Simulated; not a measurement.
Crystal: LaSi3Rh.

```
La Rh Si
1.0
    -2.13487    2.13487    4.93463
     2.13487   -2.13487    4.93463
     2.13487    2.13487   -4.93463
La Rh Si
1 1 3
Direct
  0.99950 0.99950 0.00000
  0.65453 0.65453 0.00000
  0.76202 0.26202 0.50000
  0.26202 0.76202 0.50000
  0.41193 0.41193 0.00000
```

The cell is a database's computed one.

- Program: an electronic-structure code
- Task: relaxation of cell and atoms
- Functional: BLYP
- Dispersion: D3(BJ)
- Potentials or basis: built-in PAW
- Cutoff: 420 eV (not typed: the program's choice for these potentials)
- k mesh: 9 × 9 × 9
- Occupations: fermi-dirac, width 0.05 eV
- Spin: no spin polarisation

At the start: volume 17.99 Å³/atom.

Task: Where does the relaxation end?

Result: It ends after 5 steps and the volume is 17.62 Å³/atom (-2.1 %); space group I4mm (No. 107, to 0.05 Å).

The path:
| step | energy change (eV) | largest force (eV/Å) | volume (Å³) |
| --- | --- | --- | --- |
| 1 | 0.0000 | 0.0975 | 89.96 |
| 2 | -0.0155 | 0.0869 | 87.86 |
| 3 | -0.0161 | 0.0299 | 88.07 |
| 4 | -0.0163 | 0.0058 | 88.11 |
| 5 | -0.0158 | 0.0060 | 88.11 |

Final structure:
```
La Rh Si
1.0
    -2.12143    2.12143    4.89458
     2.12143   -2.12143    4.89458
     2.12143    2.12143   -4.89458
La Rh Si
1 1 3
Direct
  0.00106 0.00106 0.00000
  0.65312 0.65312 0.00000
  0.76293 0.26293 0.50000
  0.26293 0.76293 0.50000
  0.40996 0.40996 0.00000
```

Caveat: the plane-wave basis is chosen anew once the cell has moved, so the energies of steps on either side of that aren't comparable; the PAW data sets come from PBE, with cores solved anew for the run's functional, which leaves a small shift of forces and pressure.

Time and hardware: the BLYP+D3(BJ) cell relaxation behind this (5 atoms in its input) took 27 s on 2 threads of Intel Xeon Platinum 8488C (Sapphire Rapids), with a peak memory of 0.54 GiB. Command: `dft run input.yaml --threads 2 --pin off --max-ram 5632MiB --backend cpu --events-out ev --progress --plain --runs-dir out`. The host was shared, so the time is rough. The program was a development build.
